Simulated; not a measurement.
**MgH12Cl2O6: a ladder of calculations**

Cell of run 1: a structure deposited in the COD, atoms as given.

Space group C2/m (No. 12); a = 9.8607, b = 7.1071, c = 6.0737 Å, β = 93.76°.

| site | Wyckoff | site symmetry | x | y | z |
| --- | --- | --- | --- | --- | --- |
| Mg | 2a | 2/m | 0.0000 | 0.0000 | 0.0000 |
| H2 | 4i | m | 0.2372 | 0.0000 | 0.2583 |
| H4 | 4i | m | 0.2693 | 0.0000 | 0.0083 |
| H6 | 8j | 1 | 0.5209 | 0.7997 | 0.2784 |
| H10 | 8j | 1 | 0.3839 | 0.6984 | 0.3151 |
| Cl | 4i | m | 0.3176 | 0.0000 | 0.6122 |
| O16 | 4i | m | 0.2019 | 0.0000 | 0.1095 |
| O18 | 8j | 1 | 0.4571 | 0.7067 | 0.2233 |

One atom of each set is listed; the run and its k-mesh use a cell of 21 atoms with edges of 6.08, 6.08, 6.07 Å.

Relaxed positions (PBE, cell held):

Mg (0.0000, 0.0000, 0.0000)
H2 (0.2441, 0.0000, 0.2619)
H4 (0.2753, 0.0000, 0.0084)
H6 (0.5246, 0.8032, 0.2841)
H10 (0.3840, 0.7018, 0.3221)
Cl (0.3163, 0.0000, 0.6118)
O16 (0.2027, 0.0000, 0.1100)
O18 (0.4573, 0.7115, 0.2222)

All runs are DFT with the program (plane waves and PAW, scalar-relativistic unless spin–orbit coupling is named, Γ-centred meshes, Fermi–Dirac smearing where given) in this cell.

Run 1: PBE, atoms as given; 420 eV, 4×4×4 k-points, smearing 0.02 eV.
Run 2: PBE, atoms relaxed; 420 eV, 4×4×4 k-points, smearing 0.02 eV.
Run 3: r2SCAN, at the relaxed atoms; 500 eV, 4×4×4 k-points, smearing 0.02 eV.

| run | H2 V_zz (η) | H4 V_zz (η) | O18 V_zz (η) |
| --- | --- | --- | --- |
| 1 | 4.68 (0.12) | 5.30 (0.11) | -14.67 (0.80) |
| 2 | 3.54 (0.14) | 3.95 (0.13) | -15.06 (0.74) |
| 3 | ? | ? | ? |

V_zz in 10²¹ V/m²; 3 of the 8 sets of like atoms are followed.

Question: Estimate the row of run 3.

Answer: H2: 3.45 (0.15); H4: 3.86 (0.14); O18: -15.34 (0.74). It lies nearest to run 2, from whose tensors on these sites it differs by 0.29 at most (largest principal value of the difference, on O18). Taken one at a time, the positions of the atoms (as given or relaxed) move the tensors on these sites by up to 1.37 (largest principal value of the change, on H4), the functional (r2SCAN with its higher cutoff) by 0.29 (O18).

The lattice is static: at room temperature water may turn and average the couplings of its hydrogen. In runs 1, 3 the atoms aren't at the calculated equilibrium (largest force 2.5, 0.46 eV/Å). The cell isn't the equilibrium one in run 1 (calculated pressure 6 GPa, with larger principal stresses), and the entry's cell may itself be off.

Time and hardware: 3 timed runs behind this (inputs of 21 atoms) needed 22 to 78 s of wall time each, on one thread of Intel Xeon Platinum 8488C (Sapphire Rapids). Launch command: `dft run input.yaml --threads 1 --pin off --max-ram 2560MiB --backend cpu --events-out ev --progress --plain --runs-dir out`. The hosts were shared with other jobs. The program was a development build.
